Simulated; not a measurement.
# YB3H15N: field gradients at two levels of theory

Cell: a computed structure from the Materials Project (it need not be an observed phase).

Space group Cmc2_1 (No. 36); a = 7.9300, b = 7.7891, c = 12.4202 Å.

| site | Wyckoff | site symmetry | x | y | z |
| --- | --- | --- | --- | --- | --- |
| Y | 4a | m.. | 0.5000 | 0.2185 | 0.8667 |
| B3 | 4a | m.. | 0.5000 | 0.2933 | 0.0636 |
| B5 | 8b | 1 | 0.7249 | 0.9395 | 0.8455 |
| H9 | 8b | 1 | 0.6037 | 0.7719 | 0.1305 |
| H13 | 4a | m.. | 0.5000 | 0.5932 | 0.1531 |
| H15 | 4a | m.. | 0.5000 | 0.4198 | 0.0037 |
| H17 | 8b | 1 | 0.3747 | 0.2063 | 0.0393 |
| H21 | 4a | m.. | 0.5000 | 0.3318 | 0.1577 |
| H23 | 8b | 1 | 0.6526 | 0.9975 | 0.7661 |
| H27 | 8b | 1 | 0.7093 | 0.7821 | 0.8432 |
| H31 | 8b | 1 | 0.6649 | 0.9899 | 0.9313 |
| H35 | 8b | 1 | 0.8728 | 0.9858 | 0.8418 |
| N | 4a | m.. | 0.5000 | 0.7224 | 0.1689 |

One atom of each set is listed; the run and its k-mesh use a cell of 40 atoms with edges of 5.56, 5.56, 12.42 Å.

First run. The numbers come from a DFT calculation (PBE, plane waves and PAW, scalar-relativistic, 420 eV cutoff, Γ-centred 6×6×3 k-points, Fermi–Dirac smearing 0.05 eV).

```tsv
site	V_zz (10²¹ V/m²)	η
Y	-5.19	0.48
B3	-0.76	0.16
B5	0.14	0.53
H9	3.43	0.08
H13	3.32	0.09
H15	1.60	0.22
H17	1.60	0.17
H21	1.90	0.03
H23	1.74	0.15
H27	1.66	0.18
H31	1.68	0.19
H35	1.69	0.19
N	-6.03	0.12
```

Second run. The same atoms and settings, except that the functional is r2SCAN and the cutoff is 500 eV.

**Question.** What does the second run give?

**Answer.** 

```json
{"site": "Y", "V_zz": "-5.17", "η": "0.48", "change of V_zz": "+0.02"}
{"site": "B3", "V_zz": "-0.79", "η": "0.16", "change of V_zz": "-0.03"}
{"site": "B5", "V_zz": "0.11", "η": "0.71", "change of V_zz": "-0.03"}
{"site": "H9", "V_zz": "3.37", "η": "0.09", "change of V_zz": "-0.06"}
{"site": "H13", "V_zz": "3.26", "η": "0.09", "change of V_zz": "-0.06"}
{"site": "H15", "V_zz": "1.59", "η": "0.23", "change of V_zz": "-0.01"}
{"site": "H17", "V_zz": "1.59", "η": "0.18", "change of V_zz": "-0.01"}
{"site": "H21", "V_zz": "1.89", "η": "0.03", "change of V_zz": "-0.01"}
{"site": "H23", "V_zz": "1.73", "η": "0.16", "change of V_zz": "-0.01"}
{"site": "H27", "V_zz": "1.66", "η": "0.18", "change of V_zz": "0.00"}
{"site": "H31", "V_zz": "1.68", "η": "0.20", "change of V_zz": "0.00"}
{"site": "H35", "V_zz": "1.68", "η": "0.20", "change of V_zz": "-0.01"}
{"site": "N", "V_zz": "-6.28", "η": "0.11", "change of V_zz": "-0.25"}
```

The largest change of V_zz is on N, from -6.03 to -6.28. In per cent, |V_zz| changes by 0 on Y, +4 on B, -2 to 0 on H, +4 on N (all sites that start above 0.5). Where |V_zz| stays above 0.1, η moves most on B5, from 0.53 to 0.71.

Without spin–orbit coupling (the program notes it for Y) the gradients can shift by some per cent, and by up to a factor of two, as the program warns. The lattice is static: at room temperature NH₃ and BH₄ may turn and average the couplings of their hydrogen.
For the second run: The largest force is 0.4 eV/Å, so the atoms aren't at the calculated equilibrium and relaxing them would move these values.

Of two timed runs behind this (inputs of 40 atoms), the shorter took 98 s of wall time and the longer 3.4 min, on one thread of Arm Neoverse V2. Launch command: `dft run input.yaml --threads 1 --pin off --max-ram 2560MiB --backend cpu --events-out ev --progress --plain --runs-dir out`. The hosts were shared, and the program was a development build.
